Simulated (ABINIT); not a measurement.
Crystal: TiO.

```
Ti O
1.0
     4.98909    0.00000    0.00000
    -2.49454    4.32068    0.00000
     0.00000    0.00000    2.87331
Ti O
3 3
Direct
  0.00000 0.00000 0.00000
  0.33333 0.66667 0.50000
  0.66667 0.33333 0.50000
  0.00000 0.39444 0.00000
  0.39444 0.00000 0.00000
  0.60556 0.60556 0.00000
```

The cell comes from a database or a generator and needn't be the stable form of this composition.

* Program: ABINIT 10.8.3 (patched build)
* Task: single point
* Functional: PBE
* Potentials or basis: JTH PAW PBE v2.0
* Cutoff: 626 eV
* k mesh: 6 × 6 × 9
* Occupations: fermi-dirac, width 0.05 eV
* Spin: no spin polarisation

On this cell: pressure 2.7 GPa; largest force 0.006 eV/Å; band gap on the k mesh none (metal or under the smearing width).

The same run follows on a disturbed copy (atoms moved at random, drawn with an rms of 0.05 Å):

```
CELL_PARAMETERS angstrom
4.98909 0.00000 0.00000
-2.49454 4.32068 0.00000
0.00000 0.00000 2.87331
ATOMIC_POSITIONS crystal
Ti 0.99533 0.99035 0.01730
Ti 0.31918 0.65407 0.49283
Ti 0.65687 0.32189 0.49514
O 0.00276 0.39350 0.00351
O 0.38962 0.99689 0.00590
O 0.60371 0.60242 0.99614
```

Problem. What changes?

Solution. The energy (extrapolated to zero smearing) moves by +10.8 meV/atom; pressure 3.3 GPa; largest force 0.930 eV/Å; band gap on the k mesh none (metal or under the smearing width).

Forces in eV/Å, atoms in the order of the input:
```
Ti  -0.264  0.380 -0.415
Ti   0.606  0.521  0.476
Ti   0.159  0.400  0.332
O   -0.428 -0.652 -0.215
O    0.132 -0.281 -0.261
O   -0.205 -0.367  0.082
```

Stress tensor (GPa, compression positive):
```
3.58 1.45 0.29
1.45 3.81 0.43
0.29 0.43 2.49
```

Caveats: semilocal functionals often make such compounds metallic where correlation or magnetic order opens a gap, which also shifts bond lengths; the atomic spheres overlap.

Cost: of two timed runs behind this (PBE single point; inputs of 6 atoms), the shorter needed 2.3 min of wall time and the longer 13 min, on one thread of Intel Xeon Platinum 8488C (Sapphire Rapids). Launch command: `abinit run.abi > log 2>&1`. The hosts were shared with other jobs.
